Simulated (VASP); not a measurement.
# Au: RPA pressure from two volumes

Au, P6_3/mmc (no. 194), 2 atoms in the cell. PBE, RPA total energies; PAW potentials Au_GW (PBE set).

Long-wave limit: left out; k mesh of the exchange step: 8 × 8 × 4; Volumes (share of the given one): 0.97, 1.03.

## Input

INCAR.step1:
```
SYSTEM = Au
ALGO = Normal
EDIFF = 1E-8
ENCUT = 250
GGA = PE
ISMEAR = 0
KPAR = 4
LASPH = .TRUE.
LCHARG = .FALSE.
LREAL = .FALSE.
LWAVE = .TRUE.
PREC = Accurate
SIGMA = 0.1
```

INCAR.step2:
```
SYSTEM = Au
AEXX = 1.0
AGGAC = 0.0
ALDAC = 0.0
ALGO = Eigenval
EDIFF = 1E-8
ENCUT = 250
GGA = PE
ISMEAR = 0
KPAR = 4
LASPH = .TRUE.
LCHARG = .FALSE.
LHFCALC = .TRUE.
LREAL = .FALSE.
LWAVE = .FALSE.
NELM = 1
PREC = Accurate
PRECFOCK = Fast
SIGMA = 0.1
```

INCAR.step3:
```
SYSTEM = Au
ALGO = ACFDT
EDIFF = 1E-8
ENCUT = 250
GGA = PE
ISMEAR = 0
LASPH = .TRUE.
LCHARG = .FALSE.
LREAL = .FALSE.
LWAVE = .FALSE.
NOMEGA = 16
PREC = Accurate
PRECFOCK = Fast
SIGMA = 0.1
```

KPOINTS.step1:
```
k-points
0
Gamma
  8 8 4
```

KPOINTS.step3:
```
Automatic mesh
0
Gamma
  6 6 3
  0 0 0
```

POSCAR.step1:
```
Au
1.0
    2.8707050678      0.0000000000      0.0000000000
   -1.4353525339      2.4861035155      0.0000000000
    0.0000000000      0.0000000000      4.8307037003
Au
2
Direct
    0.6666666667      0.3333333333      0.2500000000
    0.3333333333      0.6666666667      0.7500000000
```

POSCAR.step4:
```
Au
1.0
    2.9287147387      0.0000000000      0.0000000000
   -1.4643573694      2.5363413642      0.0000000000
    0.0000000000      0.0000000000      4.9283199742
Au
2
Direct
    0.6666666667      0.3333333333      0.2500000000
    0.3333333333      0.6666666667      0.7500000000
```

Commands (each step's output is kept before the next begins):
```
cat potpaw_PBE.64/Au_GW/POTCAR > POTCAR
cp INCAR.step1 INCAR
cp KPOINTS.step1 KPOINTS
cp POSCAR.step1 POSCAR
mpirun -np 4 vasp_std > vasp.out
cp INCAR.step2 INCAR
mpirun -np 4 vasp_std > vasp.out
rm WAVECAR CHG
cp INCAR.step3 INCAR
cp KPOINTS.step3 KPOINTS
mpirun -np 4 vasp_std > vasp.out
rm WAVECAR CHG
cp INCAR.step1 INCAR
cp KPOINTS.step1 KPOINTS
cp POSCAR.step4 POSCAR
mpirun -np 4 vasp_std > vasp.out
cp INCAR.step2 INCAR
mpirun -np 4 vasp_std > vasp.out
rm WAVECAR CHG
cp INCAR.step3 INCAR
cp KPOINTS.step3 KPOINTS
mpirun -np 4 vasp_std > vasp.out
```

## Result

- RPA pressure (GPa): -5.5
- Volumes (Å³/atom): 17.238, 18.304
- Energy, smaller less larger volume (meV/atom): -36.4
- Pressure with exact exchange and no correlation (GPa): 13.7
- Pressure from correlation alone (GPa): -19.2
- Pressure in PBE (GPa): 2.7

The pressure is the energy difference between the two volumes (0.97 and 1.03 of the given one) over their difference.

VASP 6.6.1 took 891 s on 4 cores (Intel Xeon Platinum 8259CL @ 2.50GHz (Skylake/Cascade Lake)), a shared host.
